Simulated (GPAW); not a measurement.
# Au (Fm-3m) in GPAW: further runs

The runs below take Au through equation of state, band structure, with TPSS+D3, M06-L, PBE, WC, C09-vdW.

Program: GPAW 26.7.0. These are calculated values, not measurements. Logs are shortened: lines on timing, memory, paths and dates and some standing lists are left out, and cuts for length are marked. The log counts tension as positive stress, the text compression.

**What was measured.**

From “Exploring toroidal anvil profiles for larger sample volumes above 4 Mbar”, 2024, pmc:11102561, for a bulk crystal of Au: bulk modulus 167 GPa.

The results are compared with them further down.

**1. Starting point**

It takes space group Fm-3m (No. 225, cubic). The conventional cell has a = 4.070 Å, b = 4.070 Å, c = 4.070 Å, α = 90.00°, β = 90.00°, γ = 90.00°. Au (site symmetry m-3m) has 12 Au at 2.88 Å as nearest neighbours.

**2. Equation of state, TPSS+D3**

run.py reads:

```python
from ase.calculators.mixing import SumCalculator
from ase.eos import EquationOfState
from ase.io import Trajectory, read
from ase.units import GPa
from dftd3.ase import DFTD3
from gpaw import GPAW, PW

atoms = read('POSCAR')

traj = Trajectory('eos.traj', 'w')
volumes, energies = [], []
for x in [0.94, 0.96, 0.98, 1.0, 1.02, 1.04, 1.06]:
    a = atoms.copy()
    a.set_cell(atoms.cell * x**(1 / 3), scale_atoms=True)
    calc = GPAW(mode=PW(600),
                xc='MGGA_X_TPSS+MGGA_C_TPSS',
                kpts={'size': (11, 11, 11), 'gamma': True},
                occupations={'name': 'fermi-dirac', 'width': 0.05},
                nbands=14,
                convergence={'density': 1e-05, 'energy': 1e-05},
                eigensolver='davidson',
                maxiter=150,
                txt=f'eos-{x:.2f}.txt')
    a.calc = SumCalculator([calc, DFTD3(method='tpss', damping='d3zero')])
    energies.append(a.get_potential_energy())
    volumes.append(a.get_volume())
    p = -a.get_stress()[:3].mean() / GPa
    calc.write(f'eos-{x:.2f}.gpw')
    traj.write(a)
    print(f'{x:.2f} {volumes[-1]:10.4f} A^3 {energies[-1]:14.6f} eV {p:9.3f} GPa', flush=True)

v0, e0, B = EquationOfState(volumes, energies, eos='birchmurnaghan').fit()
print(f'V0 = {v0:.4f} A^3, E0 = {e0:.6f} eV, B0 = {B / GPa:.2f} GPa')
```

POSCAR reads:

```
Au
1.0
    0.0000000000      2.0350000000      2.0350000000
    2.0350000000      0.0000000000      2.0350000000
    2.0350000000      2.0350000000      0.0000000000
Au
1
Direct
    0.0000000000      0.0000000000      0.0000000000
```

Potentials or basis: GPAW PAW data sets (gpaw-data 1.2.1), pw.

Command:

```bash
OMP_NUM_THREADS=1 python run.py
```

Standard output:

```text
__  _  _
 | _ |_)|_||  |
 |__||  | ||/\| - 26.7.0

Input parameters:
  mode=PW(ecut=600.0),
  convergence={'density': 1e-05, 'energy': 1e-05},
  eigensolver=Davidson(niter=2),
  kpts=MonkhorstPack(size=(11, 11, 11), gamma=True),
  maxiter=150,
  nbands=14,
  occupations=Occupations(name='fermi-dirac', width=0.05),
  xc=XC(name='MGGA_X_TPSS+MGGA_C_TPSS')

Diagonalizing LCAO Hamiltonian
Converting LCAO to pw mode

       Au

Atoms  # Å, Bohr magnetons
|   | symbol |        x |        y |        z |    initial magnetic moments |
|---|--------|----------|----------|----------|-----------------------------|
| 0 |     Au | 0.000000 | 0.000000 | 0.000000 | ( 0.0000,  0.0000,  0.0000) |

Unit cell  # Å
| periodic |        x |        y |        z |  lengths |    angles |
|----------|----------|----------|----------|----------|-----------|
|      yes | 0.000000 | 1.993458 | 1.993458 | 2.819175 | 60.000000 |
|      yes | 1.993458 | 0.000000 | 1.993458 | 2.819175 | 60.000000 |
|      yes | 1.993458 | 1.993458 | 0.000000 | 2.819175 | 60.000000 |

Number of symmetries: 48
Symmetry operations  # r_c * U_cc + t_c -> r_c
|    | kind |            matrix            |
|----|------|------------------------------|
|  0 |  σ   |  1, 0, 0,  1, 0,-1,  1,-1, 0 |
|  1 |  C2  |  1, 0, 0,  1,-1, 0,  1, 0,-1 |
|  2 |  E   |  1, 0, 0,  0, 1, 0,  0, 0, 1 |
|  3 |  σ   |  1, 0, 0,  0, 0, 1,  0, 1, 0 |
|  4 |  C4  |  1, 0,-1,  1, 0, 0,  1,-1, 0 |
|  5 |  S6  |  1, 0,-1,  1,-1, 0,  1, 0, 0 |
|  6 |  σ   |  1, 0,-1,  0, 1,-1,  0, 0,-1 |
|  7 |  C3  |  1, 0,-1,  0, 0,-1,  0, 1,-1 |
|  8 |  S6  |  1,-1, 0,  1, 0, 0,  1, 0,-1 |
|  9 |  C4  |  1,-1, 0,  1, 0,-1,  1, 0, 0 |
| 10 |  C3  |  1,-1, 0,  0,-1, 1,  0,-1, 0 |
| 11 |  σ   |  1,-1, 0,  0,-1, 0,  0,-1, 1 |
| 12 |  σ   |  0, 1, 0,  1, 0, 0,  0, 0, 1 |
| 13 |  C4  |  0, 1, 0,  0, 1,-1, -1, 1, 0 |
| 14 |  C3  |  0, 1, 0,  0, 0, 1,  1, 0, 0 |
| 15 |  S6  |  0, 1, 0, -1, 1, 0,  0, 1,-1 |
| 16 |  C2  |  0, 1,-1,  1, 0,-1,  0, 0,-1 |
| 17 |  σ   |  0, 1,-1,  0, 1, 0, -1, 1, 0 |
| 18 |  S4  |  0, 1,-1,  0, 0,-1,  1, 0,-1 |
| 19 |  C4  |  0, 1,-1, -1, 1, 0,  0, 1, 0 |
| 20 |  C3  |  0, 0, 1,  1, 0, 0,  0, 1, 0 |
| 21 |  σ   |  0, 0, 1,  0, 1, 0,  1, 0, 0 |
| 22 |  S6  |  0, 0, 1,  0,-1, 1, -1, 0, 1 |
| 23 |  C4  |  0, 0, 1, -1, 0, 1,  0,-1, 1 |
| 24 |  S4  |  0, 0,-1,  1, 0,-1,  0, 1,-1 |
| 25 |  C3  |  0, 0,-1,  0, 1,-1,  1, 0,-1 |
| 26 |  C2  |  0, 0,-1,  0,-1, 0, -1, 0, 0 |
| 27 |  S6  |  0, 0,-1, -1, 0, 0,  0,-1, 0 |
| 28 |  S4  |  0,-1, 1,  1,-1, 0,  0,-1, 0 |
| 29 |  C4  |  0,-1, 1,  0, 0, 1, -1, 0, 1 |
| 30 |  C2  |  0,-1, 1,  0,-1, 0,  1,-1, 0 |
| 31 |  σ   |  0,-1, 1, -1, 0, 1,  0, 0, 1 |
| 32 |  C3  |  0,-1, 0,  1,-1, 0,  0,-1, 1 |
| 33 |  S6  |  0,-1, 0,  0, 0,-1, -1, 0, 0 |
| 34 |  S4  |  0,-1, 0,  0,-1, 1,  1,-1, 0 |
| 35 |  C2  |  0,-1, 0, -1, 0, 0,  0, 0,-1 |
| 36 |  C2  | -1, 1, 0,  0, 1, 0,  0, 1,-1 |
| 37 |  S6  | -1, 1, 0,  0, 1,-1,  0, 1, 0 |
| 38 |  S4  | -1, 1, 0, -1, 0, 1, -1, 0, 0 |
| 39 |  C3  | -1, 1, 0, -1, 0, 0, -1, 0, 1 |
| 40 |  S6  | -1, 0, 1,  0, 0, 1,  0,-1, 1 |
| 41 |  C2  | -1, 0, 1,  0,-1, 1,  0, 0, 1 |
| 42 |  C3  | -1, 0, 1, -1, 1, 0, -1, 0, 0 |
| 43 |  S4  | -1, 0, 1, -1, 0, 0, -1, 1, 0 |
| 44 |  C2  | -1, 0, 0,  0, 0,-1,  0,-1, 0 |
| 45 |  i   | -1, 0, 0,  0,-1, 0,  0, 0,-1 |
| 46 |  σ   | -1, 0, 0, -1, 1, 0, -1, 0, 1 |
| 47 |  C2  | -1, 0, 0, -1, 0, 1, -1, 1, 0 |

BZ-sampling:
  Number of BZ points: 1331
  Number of IBZ points: 56

  Monkhorst-Pack size: [11, 11, 11]
  Monkhorst-Pack shift: [0, 0, 0]

K-points  # in reciprocal-cell coordinates
|     |                                coordinates |     weight |
|-----|--------------------------------------------|------------|
|   0 | (  0.00000000,   0.00000000,   0.00000000) | 0.00075131 |
|   1 | (  0.09090909,   0.09090909,   0.00000000) | 0.00450789 |
|   2 | (  0.09090909,   0.09090909,   0.09090909) | 0.00601052 |
|   3 | (  0.18181818,   0.09090909,   0.09090909) | 0.00901578 |
|   4 | (  0.18181818,   0.18181818,   0.00000000) | 0.00450789 |
|   5 | (  0.18181818,   0.18181818,   0.09090909) | 0.01803156 |
|   6 | (  0.18181818,   0.18181818,   0.18181818) | 0.00601052 |
|   7 | (  0.27272727,   0.18181818,   0.09090909) | 0.01803156 |
|   8 | (  0.27272727,   0.18181818,   0.18181818) | 0.01803156 |
|   9 | (  0.27272727,   0.27272727,   0.00000000) | 0.00450789 |
| ... |                                            |            |
|  55 | (  0.45454545,   0.45454545,   0.45454545) | 0.00601052 |

Plane wave coefficients: 538
Cutoff: 600.0 eV

Spin-components: 1 (collinear spins)
Bands:           14
Projectors:      6
Spin-degeneracy: 2
Datatype:        complex128

Parallelization:
  kpt:    1
  domain: 1
  band:   1

Density:
  Valence electrons: 11.0
  Components: 1
  Grid points: [16 16 16]
  Charge: 0.0  # |e|

Potential:
  Grid points: [16 16 16]

species:
  Au:
    name:    Gold
    Z:       79.0
    valence: 11
    core:    68
    charge:  0.0  # [|e|]
    compensation charges:
      type: gauss
      rc: 0.42  # [Å]
      lmax: 2
    cutoffs:
      filter: 2.33  # [Å]
      core: 2.81  # [Å]
    projectors
    | kind |    occ | energy [eV] | rcut [Å] |
    |------|--------|-------------|----------|
    |   6s |  1.000 |      -5.728 |    1.323 |
    |   6p |  0.000 |      -0.775 |    1.323 |
    |   5d | 10.000 |      -6.891 |    1.323 |
    |    s |        |      21.484 |    1.323 |
    |    p |        |      26.436 |    1.323 |
    |    d |        |      20.321 |    1.323 |

    Using partial waves for Au as LCAO basis

Reference energy: -516598.271109  # eV

eigensolver:
  Davidson
  Converge bands: occupied
  niter=2

density mixing:
  MSR1-Mixer
  Pratt-step length: 0.05
  Maximum mixing coefficient: 0.75
  Old densities: 10
  SVD Regularization: 0.005
  Good broyden scale: 1.0
  Trust region scale: 1.0
  Backstep threshold: 4.0
  History deletion threshold: 6.0
  Fourier metric: weight=20.0, sigma=0.015

occupation numbers:
  Fermi-Dirac:
    width: 0.0500  # eV

poisson solver:
  ecut: 4800.0  # eV

xc functional:
  name: MGGA_X_TPSS+MGGA_C_TPSS with 2 nearest neighbor stencil

convergence criteria:
- Maximum integral of absolute [dens]ity change: 1e-05 electrons / valence electron
- Maximum [total energy] change in last 3 cyles: 1e-05 eV / valence electron
- Maximum integral of absolute [eigenst]ate change: 4e-08 eV^2 / valence electron
maximum number of iterations: 150

SCF iterations
|iter     | |      energy | eigst |  dens |
|---------|-|-------------|-------|-------|
|iter:   1| |   51.455793 | +2.37 |       |
|iter:   2| |    8.518314 | -0.40 | -0.81 |
|iter:   3| |    8.300489 | -1.99 | -1.02 |
|iter:   4| |    8.440903 | -3.23 | -1.03 |
|iter:   5| |    8.647707 | -2.66 | -1.11 |
|iter:   6| |    8.713088 | -2.50 | -1.36 |
|iter:   7| |    8.589839 | -2.49 | -1.83 |
|iter:   8| |    8.481644 | -3.14 | -1.36 |
|iter:   9| |    8.494023 | -4.98 | -1.22 |
|iter:  10| |    8.608701 | -3.18 | -1.23 |
|iter:  11| |    8.700342 | -2.85 | -1.38 |
|iter:  12| |    8.723691 | -2.76 | -1.73 |
|iter:  13| |    8.723632 | -4.32 | -3.08 |
|iter:  14| |    8.723721c| -5.12 | -3.19 |
|iter:  15| |    8.723731c| -6.66 | -3.32 |
|iter:  16| |    8.723731c| -8.39c| -4.51 |
|iter:  17| |    8.723731c| -9.21c| -5.09c|

Converged in 17 steps
Energy contributions relative to reference atoms: (reference = -516598.271109)

Energy contributions:
  Kinetic:           1.688714
  Coulomb:          -1.955721
  Zero:              0.302323
  External:          0.000000
  Xc:                8.689857
  Entropy:          -0.002885
  Spinorbit:         0.000000
  ----------------------------
  Free energy:       8.722289
  Extrapolated:      8.723731

dipole moment: (-13.651034, -13.651034, -13.651034)  # |e|*Ang

Fermi level: 11.201
Eigenvalues  # (at kpt = [0.000, 0.000, 0.000])
| band index |      eig [eV] | occ [0-2] |
|------------|---------------|-----------|
|          0 |         0.573 |     2.000 |
|          1 |         6.082 |     2.000 |
|          2 |         6.082 |     2.000 |
|          3 |         6.082 |     2.000 |
|          4 |         7.789 |     2.000 |
|          5 |         7.789 |     2.000 |
|          6 |        26.786 |     0.000 |
|          7 |        31.145 |     0.000 |
|          8 |        31.145 |     0.000 |
|          9 |        31.145 |     0.000 |
|         10 |        34.888 |     0.000 |
|         11 |        40.553 |     0.000 |
|         12 |        40.553 |     0.000 |
|         13 |        40.553 |     0.000 |

No gap
No difference between direct/indirect transitions

Stress tensor  # eV/Ang^3
|         x |         y |         z |
|-----------|-----------|-----------|
| -0.140301 | -0.000000 |  0.000000 |
| -0.000000 | -0.140301 |  0.000000 |
|  0.000000 |  0.000000 | -0.140301 |

# Writing to eos-0.94.gpw (mode='')
```

It took 4.4 min on 1 thread of Intel Xeon Platinum 8488C (Sapphire Rapids), shared host; peak memory 0.73 GiB.

What came out:

* Equilibrium volume: 16.63 Å³/atom (rough: see the caveat)
* Bulk modulus: 180 GPa (rough)

Energy against volume, from the lowest point:
| volume (Å³/atom) | energy (meV/atom) |
| --- | --- |
| 15.843 | 23.37 |
| 16.181 | 6.99 |
| 16.518 | 0.00 |
| 16.855 | 1.12 |
| 17.192 | 9.21 |
| 17.529 | 23.28 |
| 17.866 | 42.45 |

Caveat: with these Cu and Au data sets, volumes or pressures lay over 1.5 % or 2 GPa off other programs in two to four cells of ten; the PAW data sets were made with another functional, which shifts forces and pressure a little.

(Continued in part 2 of 3.)
